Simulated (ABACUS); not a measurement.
# TiAs (P6_3/mmc) in ABACUS: equation of state

Aim: energy against volume of TiAs in PBEsol, for its equilibrium volume and stiffness.

Everything below comes from runs of ABACUS 3.10.1. Logs are shortened: lines on timing, memory, paths and dates and some standing lists are left out, and cuts for length are marked.

## 1. Starting point

Symmetry: P6_3/mmc, No. 194, hexagonal system. The conventional cell has a = 3.650 Å, b = 3.650 Å, c = 12.300 Å, α = 90.00°, β = 90.00°, γ = 120.00°. As (site symmetry -6m2) has 6 Ti at 2.61 Å as nearest neighbours. Around As (site symmetry -3m) lie 6 Ti at 2.61 Å. Ti (site symmetry 3m) is surrounded by 6 As at 2.61 Å.

## 2. Equation of state, PBEsol, 16.67 Å³/atom (volume scaled by 0.94)

Contents of INPUT:

```
INPUT_PARAMETERS
suffix              TiAs
calculation         scf
basis_type          pw
pseudo_dir          ./
symmetry            1
dft_functional      pbesol
ecutwfc             84
pseudo_rcut         7
nspin               1
nbands              65
ks_solver           dav
smearing_method     fd
smearing_sigma      0.00367493
scf_thr             1e-08
scf_nmax            100
mixing_type         broyden
mixing_beta         0.7
cal_force           1
cal_stress          1
kpar                4
```

Contents of STRU:

```
ATOMIC_SPECIES
As 74.9216 As.upf
Ti 47.8670 Ti.upf

LATTICE_CONSTANT
1.8897261246

LATTICE_VECTORS
3.5754892968 0.0000000000 0.0000000000
-1.7877446484 3.0964645620 0.0000000000
0.0000000000 0.0000000000 12.0489091372

ATOMIC_POSITIONS
Direct

As
0.0
4
0.6666666667 0.3333333333 0.2500000000 1 1 1
0.3333333333 0.6666666667 0.7500000000 1 1 1
0.0000000000 0.0000000000 0.5000000000 1 1 1
0.0000000000 0.0000000000 0.0000000000 1 1 1

Ti
0.0
4
0.6666666667 0.3333333333 0.8750000000 1 1 1
0.3333333333 0.6666666667 0.3750000000 1 1 1
0.6666666667 0.3333333333 0.6250000000 1 1 1
0.3333333333 0.6666666667 0.1250000000 1 1 1
```

Contents of KPT:

```
K_POINTS
0
Gamma
8 8 3 0 0 0
```

Potentials or basis: PseudoDojo NC SR 0.4.1 PBEsol standard, plane waves.

Started as:

```
> OMP_NUM_THREADS=1 mpirun -np 4 abacus > log
```

running log:

```text
ABACUS v3.10.1

               Atomic-orbital Based Ab-initio Computation at UStc

 ------------------------------------------------------------------------------------

 READING GENERAL INFORMATION
                           global_out_dir = OUT.TiAs/
                           global_in_card = INPUT
                               pseudo_dir = ./
                              orbital_dir =
                                    DSIZE = 4
                                    GSIZE = 1

 READING UNITCELL INFORMATION
                                    ntype = 2
                  lattice constant (Bohr) = 1.88973
              lattice constant (Angstrom) = 1

 READING ATOM TYPE 1
                               atom label = As
                      L=0, number of zeta = 1
                      L=1, number of zeta = 1
                      L=2, number of zeta = 1
             number of atom for this type = 4

 READING ATOM TYPE 2
                               atom label = Ti
                      L=0, number of zeta = 1
                      L=1, number of zeta = 1
                      L=2, number of zeta = 1
             number of atom for this type = 4

                        TOTAL ATOM NUMBER = 8
DIRECT COORDINATES
    atom                   x                   y                   z     mag                  vx                  vy                  vz
taud_As1            0.6666666667        0.3333333333        0.2500000000  0.0000        0.0000000000        0.0000000000        0.0000000000
taud_As2            0.3333333333        0.6666666667        0.7500000000  0.0000        0.0000000000        0.0000000000        0.0000000000
taud_As3            0.0000000000        0.0000000000        0.5000000000  0.0000        0.0000000000        0.0000000000        0.0000000000
taud_As4            0.0000000000        0.0000000000        0.0000000000  0.0000        0.0000000000        0.0000000000        0.0000000000
taud_Ti1            0.6666666667        0.3333333333        0.8750000000  0.0000        0.0000000000        0.0000000000        0.0000000000
taud_Ti2            0.3333333333        0.6666666667        0.3750000000  0.0000        0.0000000000        0.0000000000        0.0000000000
taud_Ti3            0.6666666667        0.3333333333        0.6250000000  0.0000        0.0000000000        0.0000000000        0.0000000000
taud_Ti4            0.3333333333        0.6666666667        0.1250000000  0.0000        0.0000000000        0.0000000000        0.0000000000

                          Volume (Bohr^3) = 900.214
                             Volume (A^3) = 133.398

 Lattice vectors: (Cartesian coordinate: in unit of a_0)
             +3.57549                  +0                  +0
             -1.78774            +3.09646                  +0
                   +0                  +0            +12.0489
 Reciprocal vectors: (Cartesian coordinate: in unit of 2 pi/a_0)
            +0.279682           +0.161474                  -0
                   -0           +0.322949                  -0
                   +0                  -0          +0.0829951
 The esolver type has been set to : ksdft_pw

                PAO radial cut off (Bohr) = 7

 Read in pseudopotential file is As.upf
                     pseudopotential type = NC
          exchange-correlation functional = PBESOL
                 nonlocal core correction = 1
                        valence electrons = 15
                                     lmax = 2
                           number of zeta = 3
                     number of projectors = 6
                           L of projector = 0
                           L of projector = 0
                           L of projector = 1
                           L of projector = 1
                           L of projector = 2
                           L of projector = 2
                PAO radial cut off (Bohr) = 7

 Read in pseudopotential file is Ti.upf
                     pseudopotential type = NC
          exchange-correlation functional = PBESOL
                 nonlocal core correction = 1
                        valence electrons = 12
                                     lmax = 2
                           number of zeta = 4
                     number of projectors = 6
                           L of projector = 0
                           L of projector = 0
                           L of projector = 1
                           L of projector = 1
                           L of projector = 2
                           L of projector = 2
     initial pseudo atomic orbital number = 76

 SETUP THE ELECTRONS NUMBER
            electron number of element As = 15
      total electron number of element As = 60
            electron number of element Ti = 12
      total electron number of element Ti = 48
            AUTOSET number of electrons:  = 108
                           occupied bands = 54
                                   NBANDS = 65
                                   NLOCAL = 72

%%%%%%%%%%%%%%%%%%%%%%%%%%%%%%%%%%%%%%%%%%%%%%%%%%%%%%%%%%%%%%%%%%%%%%%%%%%%%%%%%%%%%%%%%%%%%%%%%%%%%%%%%%
 Warning: the number of valence electrons in pseudopotential > 5 for As: [Ar] 3d10 4s2 4p3
[... 94 lines left out ...]
                        ROTATION MATRICES = 24
                               nkstot_ibz = 20
K-POINTS REDUCTION ACCORDING TO SYMMETRY
     IBZ    DIRECT_X    DIRECT_Y    DIRECT_Z  WEIGHT  ibz2bz
       1  0.00000000  0.00000000  0.00000000  0.0052       0
       2 -0.12500000  0.12500000  0.00000000  0.0312       1
       3 -0.25000000  0.25000000  0.00000000  0.0312       2
       4 -0.37500000  0.37500000  0.00000000  0.0312       3
       5  0.50000000  0.50000000  0.00000000  0.0156       4
       6 -0.12500000  0.25000000  0.00000000  0.0312       9
[... 12 lines left out ...]
      19  0.50000000  0.25000000  0.33333333  0.0625      82
      20  0.37500000  0.37500000  0.33333333  0.0625      83

                               nkstot now = 20
[... K-POINTS DIRECT COORDINATES: 20 rows ...]

           k-point number in this process = 5
       minimum distributed K point number = 5
[... stars of the k points ...]

[... K-POINTS CARTESIAN COORDINATES: 5 rows ...]

[... K-POINTS DIRECT COORDINATES: 5 rows ...]

 SETUP PLANE WAVES FOR WAVE FUNCTIONS
     energy cutoff for wavefunc (unit:Ry) = 84
              fft grid for wave functions = [ 40, 40, 135 ]
                    number of plane waves = 15601
                         number of sticks = 313

 PARALLEL PW FOR WAVE FUNCTIONS
     PROC   COLUMNS(POT)             PW
        1            313          15601
 --------------- sum -------------------
        1            313          15601

 SETUP NONLOCAL PSEUDOPOTENTIALS IN PLANE WAVE BASIS
 As non-local projectors:
 projector 1 L=0
 projector 2 L=0
 projector 3 L=1
 projector 4 L=1
 projector 5 L=2
 projector 6 L=2
 Ti non-local projectors:
 projector 1 L=0
 projector 2 L=0
 projector 3 L=1
 projector 4 L=1
 projector 5 L=2
 projector 6 L=2
      TOTAL NUMBER OF NONLOCAL PROJECTORS = 144

 Init Non-Local PseudoPotential table :
 Init Non-Local-Pseudopotential done.

                                     npwx = 11732

 Make real space PAO into reciprocal space.
       max mesh points in Pseudopotential = 701
     dq(describe PAO in reciprocal space) = 0.01
                                    max q = 1104

 number of pseudo atomic orbitals for As is 3
WARNING: norm of atomic wavefunction # 2 of atomic type As is 0.99998, renormalized
WARNING: norm of atomic wavefunction # 3 of atomic type As is 0.998504, renormalized

 number of pseudo atomic orbitals for Ti is 4
WARNING: norm of atomic wavefunction # 3 of atomic type Ti is 0.999523, renormalized
WARNING: norm of atomic wavefunction # 4 of atomic type Ti is 0.990928, renormalized

 -------------------------------------------
 SELF-CONSISTENT
 -------------------------------------------
                                 init_chg = atomic

 PW ALGORITHM --------------- ION=   1  ELEC=   1--------------------------------

 Notice: Threshold on eigenvalues was too large.
 hsover_error=1.08 > DRHO=0.353192
 Origin diag ethr = 0.01
 New diag ethr = 0.00032703

 Density error is 0.338917240709
                          Error Threshold = 0.000327030062616
----------------------------------------------------------
     Energy           Rydberg                 eV
----------------------------------------------------------
 E_KohnSham     -1322.2908614991     -17990.6901297164
 E_Harris       -1328.6048547305     -18076.5964147968
 E_Fermi        1.1029119376         15.0058867434
----------------------------------------------------------
[... 87 lines left out ...]
 Density error is 8.2286519749e-09
                          Error Threshold = 5.58623873541e-11
----------------------------------------------------------
     Energy           Rydberg                 eV
----------------------------------------------------------
 E_KohnSham     -1322.4365513866     -17992.6723423273
 E_KS(sigma->0) -1322.4347965861     -17992.6484670419
 E_Harris       -1322.4356513003     -17992.6600960255
 E_band         -95.4093845038       -1298.1112719241
 E_one_elec     -515.9464328777      -7019.8113499114
 E_Hartree      313.4297021824       4264.4298721231
 E_xc           -257.9859190761      -3510.0785032017
 E_Ewald        -861.9303920142      -11727.1646107665
 E_entropy(-TS) -0.0035096010        -0.0477505708
 E_descf        0.0000000000         0.0000000000
 E_exx          0.0000000000         0.0000000000
 E_Fermi        1.0653612477         14.4949833973
----------------------------------------------------------

 charge density convergence is achieved
 final etot is -17992.672342 eV
 EFERMI = 14.494983397 eV

 STATE ENERGY(eV) AND OCCUPATIONS    NSPIN == 1
 1/5 kpoint (Cartesian) = 0.0000 0.0000 0.0000 (11695 pws)
       1       -42.6443      0.0104167
       2       -42.6403      0.0104167
       3       -42.6296      0.0104167
       4       -42.6256      0.0104167
       5       -21.2054      0.0104167
       6       -21.2054      0.0104167
[... 325 lines left out ...]
      64        16.2735    1.11317e-17
      65        16.3296    3.62578e-18

------------------------------------------------------------------------------------------
 TOTAL-FORCE (eV/Angstrom)
------------------------------------------------------------------------------------------
                       As1         0.0000000000         0.0000000000         0.0000000000
                       As2         0.0000000000         0.0000000000         0.0000000000
                       As3         0.0000000000         0.0000000000         0.0000000000
                       As4         0.0000000000         0.0000000000         0.0000000000
                       Ti1         0.0000000000         0.0000000000         1.1091947704
                       Ti2         0.0000000000         0.0000000000         1.1091947704
                       Ti3         0.0000000000         0.0000000000        -1.1091947704
                       Ti4         0.0000000000         0.0000000000        -1.1091947704
------------------------------------------------------------------------------------------

----------------------------------------------------------------
 TOTAL-STRESS (KBAR)
----------------------------------------------------------------
        14.2959308723        -0.0000000000         0.0000000000
        -0.0000000000        14.2959308721        -0.0000000000
         0.0000000000         0.0000000000        14.9102970730
----------------------------------------------------------------
 TOTAL-PRESSURE: 14.500720 KBAR

 --------------------------------------------
 !FINAL_ETOT_IS -17992.6723423273251683 eV
 --------------------------------------------
```

It took 78 s on 4 MPI ranks of Intel Xeon 6975P-C (Granite Rapids), shared host; peak memory 1.4 GiB.

Results:

| Quantity | Value |
| --- | --- |
| Free energy | -17992.6723 eV |
| Pressure | 1.5 GPa |
| Largest force | 1.109 eV/Å |
| Band gap on the k mesh | none (metal or under the smearing width) |

Caveat: there are fewer bands than atomic start orbitals, so a level may be missed at k points of high symmetry; forces of over 1 eV/Å show positions far from the minimum, so gaps and moduli don't describe the material at rest.

[end of part 1 of 2]
